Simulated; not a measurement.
## MgSe: energy less free atoms and pressure against volume scale

All results are calculated. Periodic Kohn-Sham DFT of a crystal at fixed atoms, scaled to volume_scale times the given cell; pressure positive in compression, energy less spherical unpolarised free atoms, largest_vzz the field gradient of largest size among the nuclei.

The cell before it is scaled or strained (space group P6_3mc, No. 186):
```
MgSe
1.0
      4.2215     0.0000     0.0000
     -2.1107     3.6559     0.0000
      0.0000     0.0000     6.8167
Mg Se
2 2
Direct
  0.66667 0.33333 0.49831
  0.33333 0.66667 0.99831
  0.66667 0.33333 0.87669
  0.33333 0.66667 0.37669
```

Settings of every row: method all-electron LAPW; functional PBE; relativity scalar; k mesh 7x7x4; filling fermi-dirac; smearing width 0.01 eV; basis error target 0.5 meV/atom; nucleus gaussian.

Atom start moment: 0 on all atoms.

Limits: the cell comes from a prototype or a list of computed structures and needn't be the stable phase.

```csv
row,volume scale,V (Å³/atom),energy less free atoms (eV/atom),pressure (GPa)
1,0.94,24.723,-3.7252,4.591
2,0.96,25.249,-3.7381,3.319
3,0.98,25.775,-3.7471,2.169
4,0.99,26.038,-3.7502,1.636
5,1,26.301,?,?
6,1.01,26.564,-3.7539,0.647
7,1.02,26.827,-3.7546,0.188
8,1.04,27.353,-3.7538,-0.665
9,1.06,27.879,-3.7503,-1.437
```

Question: what energy less free atoms and pressure should row 5 give?

Worked fit of energy less free atoms. Take u = (V_r/V)^(2/3) − 1 with V_r = 26.301 Å³ an atom, which is twice the finite (Eulerian) strain; such expansions in the strain, on which the Birch-Murnaghan equation of state is built, carry the rest volume and the bulk modulus. The shown rows have u = 0.04211, 0.02759, 0.01356, 0.00672, -0.00661, -0.01311, -0.02581, -0.0381. Least squares give energy less free atoms = −3.75246 + 0.2779 × u + 8.779 × u² eV/atom; a straight line predicts inner rows, each left out in turn, worse (root mean square 0.0045 against 1.7e-05 eV/atom). All shown rows lie on it to the printed digit. Its lowest point lies at u = -0.0158, or V = 26.94 Å³ an atom, and the curvature there gives the bulk modulus at fixed shape and fractions, B = (4/9)(1 + u)² E″(u)/V = 45 GPa. Letting shape and atoms relax would as a rule lower it, by much in layered, chain or molecular crystals. The withheld row has u = 0, so the fit gives −3.75246 + 0.2779 × (0) + 8.779 × (0)² = -3.7525 eV/atom.

The calculation gave -3.7525 eV/atom. The fit meets it to the printed digit.

Worked fit of pressure. Take u = (V_r/V)^(2/3) − 1 with V_r = 26.301 Å³ an atom, which is twice the finite (Eulerian) strain; such expansions in the strain, on which the Birch-Murnaghan equation of state is built, carry the rest volume and the bulk modulus. The shown rows have u = 0.04211, 0.02759, 0.01356, 0.00672, -0.00661, -0.01311, -0.02581, -0.0381. Least squares give pressure = 1.1291 + 74.169 × u + 184.64 × u² + 150 × u³ GPa; a parabola predicts inner rows, each left out in turn, worse (root mean square 0.0025 against 0.00021 GPa). All shown rows lie on it to the printed digit. The pressure vanishes at u = -0.0158, or V = 26.94 Å³ an atom, and there the bulk modulus at fixed shape and fractions is B = −V dP/dV = (2/3)(1 + u) dP/du = 44.9 GPa. Letting shape and atoms relax would as a rule lower it, by much in layered, chain or molecular crystals. The withheld row has u = 0, so the fit gives 1.1291 + 74.169 × (0) + 184.64 × (0)² + 150 × (0)³ = 1.129 GPa.

The calculation gave 1.129 GPa. The fit meets it to the printed digit.

Time and hardware: 9 timed runs behind this (inputs of 4 atoms) took 35 to 73 s of wall time each (median 46 s), on one thread of various Arm Neoverse and Intel Xeon processors. Launch command of the longest: `dft run input.yaml --threads 1 --pin off --max-ram 4096MiB --backend cpu --events-out ev --progress --plain --runs-dir out`. The hosts were shared, and the program was a development build.
